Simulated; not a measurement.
Crystal: SnS.

```
Sn S
1.0
     0.00000    3.26514    3.26514
     3.26514    0.00000    3.26514
     3.26514    3.26514    0.00000
Sn S
1 1
Direct
  0.00000 0.00000 0.00000
  0.25000 0.25000 0.25000
```

Measurements of this composition are mostly on another form, of space group No. 62.

Program: an electronic-structure code. Alike in all runs: task single point; level HSE(alpha, omega); potentials or basis all-electron PAW datasets made for the crystal; no spin polarisation; cell as given; k mesh 4 × 4 × 4; cutoff (eV) 270; smearing fermi-dirac 0.05 eV.

Problem. Order these runs on this cell by their band gap on the k mesh, lowest first.
A. share of exact exchange 0.5
B. share of exact exchange 0.25
C. share of exact exchange 0.05
D. share of exact exchange 0.4
E. share of exact exchange 0.15

Solution. C (0.26 eV), E (0.41 eV), B (0.57 eV), D (0.84 eV), A (1.03 eV).

Caveats: spin-orbit coupling is left out, which moves the levels of the heavy elements.

A k mesh can miss the band edges.

Time and hardware: 5 timed runs behind this (HSE(alpha single point; inputs of 2 atoms) took 36 to 49 s of wall time each (median 43 s), on one thread of Arm Neoverse V2. The hosts were shared with other jobs. The program was a development build.
